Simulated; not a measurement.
NbSbO₄: gradients before and after relaxing the atoms

Start: an entry of the Crystallography Open Database (COD; perhaps a calculated or model structure), atoms as given.

Space group Pna2_1 (No. 33); a = 5.5570, b = 4.9320, c = 11.7950 Å.

| site | Wyckoff | site symmetry | x | y | z |
| --- | --- | --- | --- | --- | --- |
| Nb | 4a | 1 | 0.1055 | 0.9917 | 0.0000 |
| Sb | 4a | 1 | 0.4745 | 0.0516 | 0.2484 |
| O9 | 4a | 1 | 0.3697 | 0.2767 | 0.9557 |
| O13 | 4a | 1 | 0.1779 | 0.8345 | 0.8495 |
| O17 | 4a | 1 | 0.4182 | 0.7888 | 0.0582 |
| O21 | 4a | 1 | 0.1529 | 0.1676 | 0.1603 |

One atom of each set is listed.

Method: Kohn–Sham DFT, PBE, plane waves and PAW, scalar-relativistic, 420 eV cutoff, Γ-centred 4×4×2 k-points, Fermi–Dirac smearing 0.02 eV.

The largest force at the start is 0.81 eV/Å. Relaxing the ions at fixed cell moves them by 0.092 Å at most (atom 19, O) and 0.065 Å rms. End positions:

Nb (0.1042, 0.9881, 0.9983)
Sb (0.4642, 0.0422, 0.2464)
O9 (0.3567, 0.2866, 0.9555)
O13 (0.1829, 0.8355, 0.8502)
O17 (0.4269, 0.8020, 0.0618)
O21 (0.1453, 0.1639, 0.1599)

```
site  moved (Å)                                    first shell before                                                first shell after  V_zz before (10²¹ V/m²)  η before
  Nb      0.027                                    6 O at 1.82–2.12 Å                                               6 O at 1.84–2.15 Å                     8.52      0.61
  Sb      0.077                4 O at 2.00–2.34 Å; also 1 O at 2.61 Å                      3 O at 2.04–2.13 Å; also 2 O at 2.39–2.49 Å                    -33.0      0.38
  O9      0.087                       2 Nb at 1.82–2.10 Å, angle 149°                                  2 Nb at 1.84–2.10 Å, angle 149°                     1.97      0.44
 O13      0.030                   1 Nb at 1.98 Å, 2 Sb at 2.02–2.34 Å  1 Nb at 1.95 Å, 1 Sb at 2.06 Å, angle 135°; also 1 Sb at 2.39 Å                     6.12      0.87
 O17      0.092  2 Nb at 1.86–2.12 Å, angle 134°; also 1 Sb at 2.61 Å             2 Nb at 1.89–2.15 Å, angle 128°; also 1 Sb at 2.49 Å                    -1.90      0.93
 O21      0.046                   2 Sb at 2.00–2.14 Å, 1 Nb at 2.10 Å                              2 Sb at 2.04–2.13 Å, 1 Nb at 2.11 Å                    -7.29      0.87
```

Problem. What are V_zz and η after the relaxation?

Solution. 

| site | V_zz after | η after | change of V_zz |
| --- | --- | --- | --- |
| Nb | 6.42 | 0.65 | -2.10 |
| Sb | -29.7 | 0.22 | +3.28 |
| O9 | 1.56 | 0.69 | -0.41 |
| O13 | 5.82 | 0.76 | -0.30 |
| O17 | -2.11 | 0.49 | -0.21 |
| O21 | -7.60 | 0.85 | -0.31 |

The largest change of V_zz is on Sb, from -33.0 to -29.7. In per cent, |V_zz| changes by -25 on Nb, -10 on Sb, -21 to +11 on O (all sites that start above 0.5). Where |V_zz| stays above 0.1, η moves most on O17, from 0.93 to 0.49.

Without spin–orbit coupling (the program notes it for Nb and Sb) the gradients can shift by some per cent, and by up to a factor of two, as the program warns. With these PAW files V_zz is typically within 2 to 3 % of all-electron values, but misses above 10 % occur on Sb.

Time and hardware: of two timed runs behind this (inputs of 24 atoms), the shorter took 93 s of wall time and the longer 7.3 min, on one thread of Arm Neoverse V2. Launch command: `dft run input.yaml --threads 1 --pin off --max-ram 3072MiB --backend cpu --events-out ev --progress --plain --runs-dir out`. The hosts were shared with other jobs. The program was a development build.
